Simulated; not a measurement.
What does this script print? It uses the Python package of the program (0.2.0).

Script `knbo3.py`:
```python
"""Do the forces of KNbO3 match the slope of the free energy with displaced atoms."""

import warnings

import dft
import numpy as np

vectors0 = np.array([
    [4.02918, 0.0, 0.0],
    [0.0, 4.02918, 0.0],
    [0.0, 0.0, 4.02918],
])
sites = [
    ("K", (0.00018, 0.99381, 0.9976)),
    ("Nb", (0.50487, 0.5071, 0.50211)),
    ("O", (0.99349, 0.49592, 0.49715)),
    ("O", (0.50368, 0.0012, 0.49861)),
    ("O", (0.50103, 0.49467, 0.00304)),
]


def on_lattice(cell):
    crystal = dft.Crystal(lattice=dft.Lattice.of(cell))
    for symbol, position in sites:
        crystal = crystal.atom(symbol, position)
    return crystal


def main() -> None:
    warnings.simplefilter("ignore", dft.DeckWarning)

    def solve(crystal):
        return (
            crystal.calculation()
            .occupations("methfessel_paxton", width=0.05)
            .functional("pbesol", dispersion="D3(BJ)")
            .basis(540, xc_grid=2)
            .kpoints(3, 3, 3)
            .scf(tolerance=1e-09)
            .forces()
            .stress()
            .run(threads=1)
        ).report


    centre = solve(on_lattice(vectors0))
    start = on_lattice(vectors0)
    # central difference: F = -(E(+h) - E(-h)) / 2h
    print(f"force on atom 0 along z: analytic {centre['forces_ev_ang'][0][2]:.4f} eV/A")
    for h in (0.004, 0.016):
        shift = np.eye(3)[2] * h @ np.linalg.inv(vectors0)
        plus, minus = (solve(start.move(0, to=np.array(sites[0][1]) + sign * shift))["lagrangian_ev"] for sign in (1, -1))
        print(f"  step {h} A: numerical {-(plus - minus) / (2 * h):.4f} eV/A")
    # P = -dF/dV; the difference feels the change of the plane-wave count with the cell
    volume = abs(np.linalg.det(vectors0))
    larger, smaller = (solve(on_lattice(vectors0 * (1 + sign * 0.005) ** (1 / 3)))["lagrangian_ev"] for sign in (1, -1))
    numerical = -(larger - smaller) / (0.01 * volume) * 160.21766
    print(f"pressure: analytic {np.trace(centre['stress_gpa']) / 3:.3f}, numerical {numerical:.3f} GPa")


if __name__ == "__main__":
    main()
```

Output of `python knbo3.py`:
```text
force on atom 0 along z: analytic 0.0536 eV/A
  step 0.004 A: numerical 0.0536 eV/A
  step 0.016 A: numerical 0.0536 eV/A
pressure: analytic -8.138, numerical -8.132 GPa
```

These settings explore the input space; cutoff and mesh may be short of convergence. Spin is left out of this run. The k-point mesh is coarse, and energy and stress weren't tested for convergence. The program warned that this SCF threshold is loose for forces or stresses. This is a high-temperature or high-pressure form, not the ambient phase. Pressure is positive in compression. The cell is a database structure, distorted on purpose. The central difference errs as the square of the step, so the shorter step is the fairer test; what remains comes from the finite grid and the SCF threshold. The script silences the warnings on its input, which a real study should read. Timing: 21 s on 1 thread of Arm Neoverse V2, on a shared host, peak memory 0.39 GiB.
